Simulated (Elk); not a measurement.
What a change of settings does: SnAs

First run: DFT, LDA (Perdew-Wang), all-electron APW+lo, core hole, Dirac cores, scalar-relativistic bands (Elk 11.2.3 with local patches).

Command: `OMP_NUM_THREADS=1 elk` It took 13 s on 1 thread of Intel(R) Xeon(R) 6975P-C (Granite Rapids), with other jobs on the host, peak memory 0.06 GiB.

```
tasks
  0
  10

xctype
  3

rgkmax
  7.0

gmaxvr
  12.0

lmaxapw
  8

lmaxo
  6

lmaxi
  3

nrmtscf
  1.5

nempty
  10

epspot
  1e-06

epsengy
  1e-05

maxscl
  120

lradstp
  4

swidth
  0.003

sppath
  './'

avec
  0.00000000000 5.36776705700 5.36776705700
  5.36776705700 0.00000000000 5.36776705700
  5.36776705700 5.36776705700 0.00000000000

atoms
  2
  'Sn.in'
  1
  0.000000000000 0.000000000000 0.000000000000   0.000 0.000 0.000
  'As_h1.in'
  1
  0.500000000000 0.500000000000 0.500000000000   0.000 0.000 0.000

ngridk
  8 8 8

wplot
  150 100 1
  -0.45 0.75
```

As_h1.in (head):

```
 'As_h1'    : spsymb
  -33.0000    : spzn
  0.348155E-06    2.4400    44.7786    500    : rminsp, rmt, rmaxsp, nrmt
  12                                        : nstsp
   1   0   1   2.00000  T    : nsp, lsp, ksp, occsp, spcore
   2   0   1   1.00000  T
   2   1   1   2.00000  T
   2   1   2   4.00000  T
   3   0   1   2.00000  T
   3   1   1   2.00000  T
   3   1   2   4.00000  T
   3   2   2   4.00000  F
   3   2   3   6.00000  F
   4   0   1   2.00000  F
   4   1   1   1.00000  F
   4   1   2   3.00000  F
```

The cell is entry 9008723 of the Crystallography Open Database, unrelaxed; the entry departs somewhat from later or room-temperature determinations.

This run: hole of 1 electron in 2s of atom 2 (As).

It converges in 17 loops, with a charge error of 0.0001 e.

The input is then changed:

```diff
# blocks are written on one line here
-tasks: 0 | 10
+tasks: 0
-gmaxvr: 12.0
+gmaxvr: 10
-nempty: 10
+nempty: 4
-wplot: 150 100 1 | -0.45 0.75
```

Problem. Predict the outcome of the changed run.

Solution. It converges in 17 loops, with a total energy (smearing term included) 0.0 meV/atom against the first run's, with a charge error of 0.0001 e.
